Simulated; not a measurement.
# CrCuO2 (R-3m): the volume at zero pressure, part 3 of 4

Where does the pressure of CrCuO2 (R-3m) vanish?

DFT r²SCAN, scalar-relativistic, plane waves, PAW.

## (4) A new volume, run 3

input.yaml reads:

```yaml
crystal:
  lattice:
    - [1.4944541131, 0.8628234845, 5.6312353003]
    - [-1.4944541131, 0.8628234845, 5.6312353003]
    - [0.0, -1.725646969, 5.6312353003]
  atoms:
    - { symbol: Cr, position: [0.5, 0.5, 0.5], spin: 2.72 }
    - { symbol: Cu, position: [0.0, 0.0, 0.0], spin: 0.05 }
    - { symbol: O, position: [0.1083544002, 0.1083544002, 0.1083544002] }
    - { symbol: O, position: [0.8916455998, 0.8916455998, 0.8916455998] }
basis:
  ecutwfc: 500
  ecutrho_ratio: 4
kpoints:
  mp_grid: { grid: [10, 10, 10] }
hamiltonian:
  xc: r2scan
scf:
  occupations: { method: gaussian, width: 0.05 }
output:
  forces: true
  stress: true
  eigenvalues: true
  populations: true
magnetization:
  spin_polarized: true
relax:
  f_tol: 0.01
  max_steps: 40
  cell: { stress_tol: 0.1, fix: [volume] }
```

Launch:

```
> dft run input.yaml --threads 4 --pin off --max-ram 10240MiB --backend cpu --events-out ev --progress --plain --runs-dir out
```

What it wrote:

```text
Warning: RAYON_NUM_THREADS=4 ignored (pool sized by the plan → 4); use --threads N
basis.fft_grid_basis auto: the FFT boxes are laid along the combinations [[1, 0, -1], [0, 1, -1], [0, 0, 1]] of the cell's own vectors, 2.989, 2.989 and 5.890 Å long. The dense box has 24×24×45 points. Along the cell's own vectors, as sized, it would have 45×45×45, 3.52 times as many. Of the 12 symmetry operations that the crystal satisfies within crystal.symmetry.tolerance (time reversal apart; of a slab, those that keep its plane) the dense box along the cell's own vectors carries 12, and the one as laid loses 8 of those. basis.fft_grid_basis: typed keeps the cell's own vectors: state it where this run's energies or levels are differenced outside the engine with another run's, or held beside a run that keeps those vectors.
Engine: dft, aarch64-unknown-linux-gnu
Pseudopotentials: kind: paw
Pseudopotential: Cr, paw, valence charge 14, recommended cutoff 500 eV (meta_gga), Cr.paw
Pseudopotential: Cu, paw, valence charge 19, recommended cutoff 500 eV (meta_gga), Cu.paw
Pseudopotential: O, paw, valence charge 6, recommended cutoff 500 eV (meta_gga), O.paw
Functional definition: r2SCAN
  parameter k0 = 0.174
  parameter k1 = 0.065
  parameter a1 = 4.9479
  exchange = r2scan_x(k0 = k0, k1 = k1, a1 = a1)
  correlation = r2scan_c
Crystal: 4 atoms, lattice volume = 43.567 Å³
Basis set: ecut = 500 eV, 1113 PW (Γ), FFT grids on a1−a3, a2−a3, a3, exchange–correlation on 96×96×180 points (64 copies of the dense FFT grid, shifted against one another)
Bands: 29, of which v1, the nominal top of the filled ones, is band 23 counted from 1 (22 counted from 0)
Symmetry: 12 space group operations
Space group: R-3m (ITA 166), of the structure as read, at distance tolerance 3.5e-5 Å
Magnetic group: BNS 166.97 (UNI 1327), of the structure as read, at distance tolerance 3.5e-5 Å
k-points: 116 of 1000
Non-local potential: Cr, projectors of the file, l = 0: 3, l = 1: 2, l = 2: 3, l = 3: 1
Non-local potential: Cu, projectors of the file, l = 0: 3, l = 1: 2, l = 2: 3, l = 3: 1
Non-local potential: O, projectors of the file, l = 0: 2, l = 1: 2, l = 2: 1
PAW form: soft (Blöchl's): semilocal exchange-correlation on the pseudo side does not see the compensation charge
PAW frozen core: Cr, regenerated for the run's functional (the file was generated under x = pbe(κ = 0.804, μ = 0.2195149727645171), c = pbe(β = 0.06672455060314922))
PAW frozen core: Cu, regenerated for the run's functional (the file was generated under x = pbe(κ = 0.804, μ = 0.2195149727645171), c = pbe(β = 0.06672455060314922))
PAW frozen core: O, regenerated for the run's functional (the file was generated under x = pbe(κ = 0.804, μ = 0.2195149727645171), c = pbe(β = 0.06672455060314922))
PAW one-centre angular grid: Cr, 590 points (default); XC on 160 Gauss nodes
PAW one-centre angular grid: Cu, 590 points (default); XC on 160 Gauss nodes
PAW one-centre angular grid: O, 302 points (default); XC on 160 Gauss nodes
Initial density: superposition of atomic densities (chi_scale 0.1, normalization cell, long waves kept (reshape's long-wave potential 0.30 eV rms))
Starting moments: Σ|m| = 2.77 μB on 2 of 4 sites
Initial wavefunctions: pseudopotential atomic-orbital guess
Functional: x = r2scan, c = r2scan; τ floored in thin density (d = 2e-4 eV/Å³)
SCF iter   1: F=—  HF=-11152.164434 eV  |F-HF|=—  |Δ(HF+E_count)|=         —  Δρ=5.34e-2 (↑4.95e-2 ↓5.34e-2)  dr2=1.71e0  dr2_τ=5.91e-2  dr2_m=5.54e-1  M=3.000 μB ∫|m|=3.046 μB  β_m=1.00  ethr=3.10e-3  ⟨swp⟩=4.6  Hψ=22686  notcnv=0
Mixer restart at iter 1: flushing history
preconditioner: auto → none  [insulator: Δε(μ)=0.646 eV  Ē_g=11.179 eV  σ=0.050 eV  W_gap=1.00  n_scr=16 (ndim 8)  ℏωp=30.3 eV  f_vac=0.000  D(μ)=0.00/eV (n_scr^D=0)  ε∞_Penn≈8.3]
SCF iter   2: F=—  HF=-11152.600050 eV  |F-HF|=—  |Δ(HF+E_count)|=   4.36e-1  Δρ=3.27e-2 (↑3.27e-2 ↓2.80e-2)  dr2=6.28e-1  dr2_τ=1.10e-2  dr2_m=1.84e-2  M=3.000 μB ∫|m|=3.037 μB  β_m=1.00  ethr=3.10e-3  ⟨swp⟩=2.0  Hψ=14778  notcnv=0  defer=302  κ⁻¹=1.0e0(r=1)
SCF iter   3: F=—  HF=-11152.642434 eV  |F-HF|=—  |Δ(HF+E_count)|=   4.24e-2  Δρ=1.63e-2 (↑1.63e-2 ↓1.51e-2)  dr2=1.35e-1  dr2_τ=5.69e-3  dr2_m=1.93e-3  M=3.000 μB ∫|m|=3.033 μB  β_m=1.00  ethr=1.40e-3  ⟨swp⟩=2.0  Hψ=11307  notcnv=0  defer=296  κ⁻¹=4.2e-2(r=2)
SCF iter   4: F=—  HF=-11152.828729 eV  |F-HF|=—  |Δ(HF+E_count)|=         —  Δρ=1.09e-2 (↑1.07e-2 ↓1.09e-2)  dr2=5.41e-2  dr2_τ=2.49e-3  dr2_m=2.12e-3  M=3.000 μB ∫|m|=3.057 μB  β_m=1.00  ethr=3.01e-4  ⟨swp⟩=2.0  Hψ=9837  notcnv=0  defer=296
Mixer restart at iter 4: flushing history
SCF iter   5: F=—  HF=-11152.880539 eV  |F-HF|=—  |Δ(HF+E_count)|=   5.18e-2  Δρ=7.01e-3 (↑7.01e-3 ↓6.96e-3)  dr2=2.28e-2  dr2_τ=1.23e-3  dr2_m=8.30e-5  M=3.000 μB ∫|m|=3.060 μB  β_m=1.00  ethr=1.20e-4  ⟨swp⟩=2.6  Hψ=12481  notcnv=0  defer=298  κ⁻¹=1.0e0(r=1)
SCF iter   6: F=—  HF=-11152.924194 eV  |F-HF|=—  |Δ(HF+E_count)|=   4.37e-2  Δρ=5.28e-3 (↑5.28e-3 ↓5.10e-3)  dr2=1.66e-2  dr2_τ=4.20e-4  dr2_m=2.23e-5  M=3.000 μB ∫|m|=3.060 μB  β_m=1.00  ethr=5.07e-5  ⟨swp⟩=2.0  Hψ=12926  notcnv=0  defer=298  κ⁻¹=4.4e-1(r=2)
SCF iter   7: F=—  HF=-11152.943899 eV  |F-HF|=—  |Δ(HF+E_count)|=   1.97e-2  Δρ=1.33e-3 (↑1.33e-3 ↓1.13e-3)  dr2=1.13e-3  dr2_τ=2.30e-5  dr2_m=8.22e-5  M=3.000 μB ∫|m|=3.056 μB  β_m=1.00  ethr=3.69e-5  ⟨swp⟩=2.0  Hψ=13820  notcnv=0  defer=298  κ⁻¹=1.6e-2(r=3)
SCF iter   8: F=—  HF=-11152.944738 eV  |F-HF|=—  |Δ(HF+E_count)|=   8.40e-4  Δρ=4.79e-4 (↑4.48e-4 ↓4.79e-4)  dr2=2.27e-4  dr2_τ=2.67e-6  dr2_m=3.73e-6  M=3.000 μB ∫|m|=3.052 μB  β_m=1.00  ethr=2.52e-6  ⟨swp⟩=2.5  Hψ=11728  notcnv=0  defer=298  κ⁻¹=2.8e-3(r=4)
SCF iter   9: F=—  HF=-11152.944673 eV  |F-HF|=—  |Δ(HF+E_count)|=   6.55e-5  Δρ=2.43e-4 (↑2.27e-4 ↓2.43e-4)  dr2=5.37e-5  dr2_τ=1.02e-6  dr2_m=7.95e-8  M=3.000 μB ∫|m|=3.052 μB  β_m=1.00  ethr=5.04e-7  ⟨swp⟩=1.0  Hψ=6728  notcnv=0  defer=298  κ⁻¹=6.0e-4(r=5)
SCF iter  10: F=—  HF=-11152.944672 eV  |F-HF|=—  |Δ(HF+E_count)|=   1.08e-6  Δρ=6.83e-5 (↑5.13e-5 ↓6.83e-5)  dr2=2.51e-6  dr2_τ=1.25e-7  dr2_m=2.03e-7  M=3.000 μB ∫|m|=3.051 μB  β_m=1.00  ethr=1.19e-7  ⟨swp⟩=2.0  Hψ=9825  notcnv=0  defer=298  κ⁻¹=4.8e-5(r=6)
SCF iter  11: F=—  HF=-11152.944675 eV  |F-HF|=—  |Δ(HF+E_count)|=   2.77e-6  Δρ=3.69e-5 (↑3.69e-5 ↓3.24e-5)  dr2=1.32e-6  dr2_τ=9.11e-9  dr2_m=6.89e-9  M=3.000 μB ∫|m|=3.051 μB  β_m=1.00  ethr=5.58e-9  ⟨swp⟩=2.0  Hψ=11662  notcnv=0  defer=298  κ⁻¹=3.4e-6(r=7)
SCF iter  12: F=—  HF=-11152.944675 eV  |F-HF|=—  |Δ(HF+E_count)|=   2.77e-7  Δρ=1.79e-5 (↑1.79e-5 ↓1.45e-5)  dr2=2.60e-7  dr2_τ=3.03e-9  dr2_m=3.89e-9  M=3.000 μB ∫|m|=3.051 μB  β_m=1.00  ethr=2.92e-9  ⟨swp⟩=1.0  Hψ=6728  notcnv=0  defer=298  κ⁻¹=7.7e-7(r=8)
SCF iter  13: F=—  HF=-11152.944675 eV  |F-HF|=—  |Δ(HF+E_count)|=   1.78e-7  Δρ=7.15e-6 (↑7.15e-6 ↓5.92e-6)  dr2=4.25e-8  dr2_τ=1.92e-10  dr2_m=2.77e-10  M=3.000 μB ∫|m|=3.051 μB  β_m=1.00  ethr=5.78e-10  ⟨swp⟩=2.4  Hψ=9338  notcnv=0  defer=298  κ⁻¹=3.4e-7(r=8)
SCF iter  14: F=-11152.944675 eV  HF=-11152.944675 eV  |F-HF|=8.91e-10  |Δ(HF+E_count)|=   2.38e-8  Δρ=2.86e-6 (↑2.86e-6 ↓2.18e-6)  dr2=8.01e-9  dr2_τ=4.32e-11  dr2_m=7.64e-11  M=3.000 μB ∫|m|=3.051 μB  ethr=9.45e-11  ⟨swp⟩=7.0  Hψ=23836  notcnv=0
SCF 1 converged in 14 iterations: F = -11152.944675 eV  dr2 = 8.01e-9
relax step   1: F+E_penalty+E_count = -11152.94467508 eV  Δ(F+E_penalty+E_count) = +0.000e0 eV  max|allowed force component| = 8.395e-2 eV/Å  Δτ_max = 0.0000 Å  P = +1.002 GPa  Ω = 43.567 Å³  fix = [volume]  reactions: volume +1.002 GPa  (14 SCF iters, dr2 threshold 1.00e-7 eV, accepted)
[... 15 lines left out ...]
relax step   2: F+E_penalty+E_count = -11152.94689337 eV  Δ(F+E_penalty+E_count) = -2.218e-3 eV  max|allowed force component| = 1.935e-2 eV/Å  Δτ_max = 0.0061 Å  P = +0.522 GPa  Ω = 43.567 Å³  energy of the carried Pulay correction = -6.481e-18 eV  fix = [volume]  reactions: volume +0.522 GPa  (8 SCF iters, dr2 threshold 4.00e-7 eV, accepted)
[... 8 lines left out ...]
relax step   3: F+E_penalty+E_count = -11152.94708952 eV  Δ(F+E_penalty+E_count) = -1.962e-4 eV  max|allowed force component| = 1.974e-2 eV/Å  Δτ_max = 0.0010 Å  P = +0.372 GPa  Ω = 43.567 Å³  energy of the carried Pulay correction = -6.481e-18 eV  fix = [volume]  reactions: volume +0.372 GPa  (5 SCF iters, dr2 threshold 4.00e-7 eV, accepted)
[... 11 lines left out ...]
relax step   4: F+E_penalty+E_count = -11152.94710690 eV  Δ(F+E_penalty+E_count) = -1.738e-5 eV  max|allowed force component| = 1.149e-3 eV/Å  Δτ_max = 0.0005 Å  P = +0.362 GPa  Ω = 43.567 Å³  energy of the carried Pulay correction = -6.481e-18 eV  fix = [volume]  reactions: volume +0.362 GPa  (8 SCF iters, dr2 threshold 4.10e-8 eV, accepted)
[... 12 lines left out ...]
relax step   5: F+E_penalty+E_count = -11152.94713292 eV  Δ(F+E_penalty+E_count) = -2.602e-5 eV  max|allowed force component| = 1.071e-3 eV/Å  Δτ_max = 0.0000 Å  P = +0.363 GPa  Ω = 43.567 Å³  fix = [volume]  reactions: volume +0.363 GPa  stress off target by 1.68e-2 GPa on what of the cell is left free  SCF on the basis re-selected at this cell (its energy is not comparable with the rows above)  (8 SCF iters)
basis re-selected at this cell: Δ(F+E_penalty+E_count) = -2.602e-5 eV, ΔP = +0.000 GPa vs the last step (what re-selecting the basis moved, of the pressure what is left beyond the Pulay correction that the steps carried, after the strain that the cell walked since its last selection, with what the two solves' SCF thresholds leave and, on support functions, any second-order correction that the steps lacked; it is no measure of the basis error at this ecutwfc). This SCF's stress stands 1.68e-2 GPa from its target on what of the cell is left free (relax.cell.stress_tol is 1.00e-1 GPa) and its largest allowed force component is 1.07e-3 eV/Å (relax.f_tol is 1.00e-2 eV/Å): within both
SCF converged after 8 iterations
Stability not checked: this state was not tested for a lower state beside it, because the mixer in use, unlike msr1, does not test its closes by its own steps (another_mixer; see scf.mixing.algorithm and scf.lower_state_search)
Magnetization: 3.0000 μB (24.0000 up, 21.0000 down)
Absolute magnetization: 3.0511 μB (∫|ρ↑−ρ↓|, with the PAW one-centre terms)
Spin contamination: 0.0171 ħ² per cell (⟨S²⟩ above its minimum at these occupations)
Per-site moments (μB) at R_I (Å): [(2.4483029027089023, 0.8203624172149896), (0.0012297214848665452, 0.7570983362283646), (0.011823921409952573, 0.7570983362283661), (0.011823921409952446, 0.7570983362283646)]
Free energy (F): -11152.947133 eV
Harris-Foulkes:  -11152.947133 eV  (|F-HF|=2.18e-11)
Internal energy: -11152.947133 eV  (E = F + TS)
E sigma→0 (E₀):  -11152.947133 eV
Fermi energy:    12.349112 eV
--- Per-component energies (eV) ---
  E_band       = -721.190550
  E_kinetic    = 992.885881
  E_local      = -6913.990333  (includes V_loc(G=0)·N_el)
  E_nonlocal   = 577.300437
  E_hartree    = 2969.433364
  E_xc         = -365.689206
  E_vxc        = -531.322375  (∫ρ·V_xc dr)
  E_paw        = -3206.127424  (= ΣΔE_a)
  E_vpaw       = -819.186866  (= ΣTr[D̂ρ^β])
  E_aug_tail   = 0.002228  (compensation charges beyond the density's cutoff)
  E_vtau       = 34.253834  (kinetic-family band-sum trace: ∫τ·v_τ [+ j·A + Jᵃ·Aᵃ] dr)
  E_ewald      = -5206.124763
  E_core_change = -0.637317  (= ΣΔE_core)
  E_smearing   = -0.000000  (= −TS)
  E_closure    = -0.000000  (closes the sum)
  Σ components = -11152.947133   (vs F -11152.947133, Δ=0.00e0)
--- Forces (eV/Å), atoms counted from 1 ---
  atom   1  Cr     0.00000000     0.00000000    -0.00000000
  atom   2  Cu     0.00000000     0.00000000     0.00000000
  atom   3  O     -0.00000000    -0.00000000     0.00107053
  atom   4  O      0.00000000     0.00000000    -0.00107053
  max |Σ_I F_I| component: 4.34e-19 eV/Å
--- Stress (GPa, compression-positive) ---
        0.354260       0.000000      -0.000000
        0.000000       0.354260       0.000000
       -0.000000       0.000000       0.379464
  P = ⅓ Tr σ = 0.3627 GPa (3.627 kbar)
--- Band table (eV; the first three rows and the last of 232) ---
  k-point 0 ↑: bands = ["-104.0611", "-64.3406", "-60.0509", "-59.8255", "-59.8255", "-34.5522", "-34.4704", "-34.4704", "-9.7839", "-8.2892", "3.1314", "5.6091", "5.6091", "7.4503", "7.7788", "8.6276", "8.6276", "9.4757", "9.4757", "9.6248", "9.6248", "10.1485", "10.1485", "10.4016", "14.1868", "14.9783", "14.9783", "18.7877", "20.8139"]
[... 3 lines left out ...]
--- Relaxed structure (4 steps of the walk, 4 accepted, 1 SCFs on fresh bases) ---
  F+E_penalty+E_count = -11152.94713292 eV   max|allowed force component| = 1.071e-3 eV/Å   (the final SCF, on the basis selected at the relaxed cell)
  cell:  # Å, volume = 43.5672 Å³
    - [1.4897673063608583, 0.8601175553573451, 5.666722757840548]
    - [-1.4897673063608583, 0.8601175553573451, 5.666722757840548]
    - [2.6057485125986735e-34, -1.7202351107146903, 5.666722757840548]
  atoms:
    - { symbol: Cr, position: [0.5000000000000002, 0.5000000000000002, 0.5000000000000002] }
    - { symbol: Cu, position: [-4.091339632724914e-20, -4.0913396327249146e-20, -4.091339632724915e-20] }
    - { symbol: O, position: [0.10796304345215477, 0.10796304345215477, 0.10796304345215477] }
    - { symbol: O, position: [0.8920369565478455, 0.8920369565478455, 0.8920369565478455] }
--- Löwdin populations: 4 sites ---
  site symbol       q [e]    m [muB]
     0     Cr     12.7093     2.8552
     1     Cu     18.4092     0.0411
     2      O      6.8449     0.0267
     3      O      6.8449     0.0267
  spilling = 0.004260 (of n_electrons = 45.000000)
```

Run time: 46 s. Hardware: 4 threads of Arm Neoverse V2, shared host; peak memory 0.7 GiB.

Step by step:

```csv
step,energy from step 1 (meV/atom),largest force component (eV/Å),pressure (GPa),volume (Å³/atom)
1,0.0,0.084,1.00,10.892
2,-0.6,0.019,0.52,10.892
3,-0.6,0.020,0.37,10.892
4,-0.6,0.001,0.36,10.892
5,-0.6,0.001,0.36,10.892
```

Step 1 is the start. Step 5 repeats the geometry before it on a plane-wave basis chosen anew for the final cell, which leaves the energy as it was.

This gives: volume 10.892 Å³/atom, pressure 0.36 GPa, gap on the mesh 1.72 eV, moments in the atoms' spheres Cr 2.45 μB.

(Continued in part 4 of 4.)
